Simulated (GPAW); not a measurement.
## TlBiS2: single point with PBE

TlBiS2:

```
Bi Tl S
1.0
     2.05205    1.18475    7.29067
    -2.05205    1.18475    7.29067
     0.00000   -2.36950    7.29067
Bi Tl S
1 1 2
Direct
  0.00000 0.00000 0.00000
  0.50000 0.50000 0.50000
  0.73760 0.73760 0.73760
  0.26240 0.26240 0.26240
```

| Quantity | Value |
| --- | --- |
| Program | GPAW 26.7.0 |
| Task | single point |
| Functional | PBE |
| Potentials or basis | GPAW PAW data sets (gpaw-data 1.2.1) |
| Cutoff | 600 eV |
| Basis | pw |
| k mesh | 8 × 8 × 8 |
| Occupations | gaussian, width 0.05 eV |
| Spin | no spin polarisation |

```yaml
Pressure: 2.2 GPa
Largest_force: 0.125 eV/Å
Band_gap_on_the_k_mesh: 0.31 eV, direct
```

Forces in eV/Å, atoms in the order of the input:
```
Bi   0.000  0.000  0.000
Tl   0.000  0.000  0.000
S    0.000  0.000  0.125
S    0.000  0.000 -0.125
```

Stress tensor (GPa, compression positive):
```
2.15 0.00 0.00
0.00 2.15 0.00
0.00 0.00 2.27
```

Levels at points of the mesh, in eV from the valence-band top:
| k point | band 16 | band 17 | band 18 | band 19 | band 20 | band 21 | band 22 | band 23 | band 24 | band 25 |
| --- | --- | --- | --- | --- | --- | --- | --- | --- | --- | --- |
| (0.00, 0.00, 0.00) | -2.29 | -2.29 | -1.71 | -1.71 | 0.00 | 0.31 | 1.87 | 1.87 | 5.47 | 6.25 |
| (0.50, 0.00, 0.00) | -3.51 | -2.92 | -2.23 | -2.09 | -2.04 | 2.36 | 2.72 | 3.33 | 4.18 | 4.77 |
| (0.50, 0.50, 0.00) | -3.66 | -3.54 | -1.75 | -1.70 | -0.19 | 0.46 | 1.83 | 2.39 | 4.31 | 5.17 |
| (0.50, 0.50, 0.50) | -2.24 | -1.80 | -1.80 | -1.74 | -0.69 | 1.22 | 2.15 | 2.15 | 3.84 | 5.28 |

Wall time 5.3 min on 1 thread of Arm Neoverse V2, on a shared host, peak memory 0.43 GiB.

Caveat: spin-orbit coupling is left out, which as a rule narrows the gap of such compounds by several tenths of an eV; the program warned that so skewed a cell can give wrong results. As with any semilocal functional, this PBE gap is likely too small.
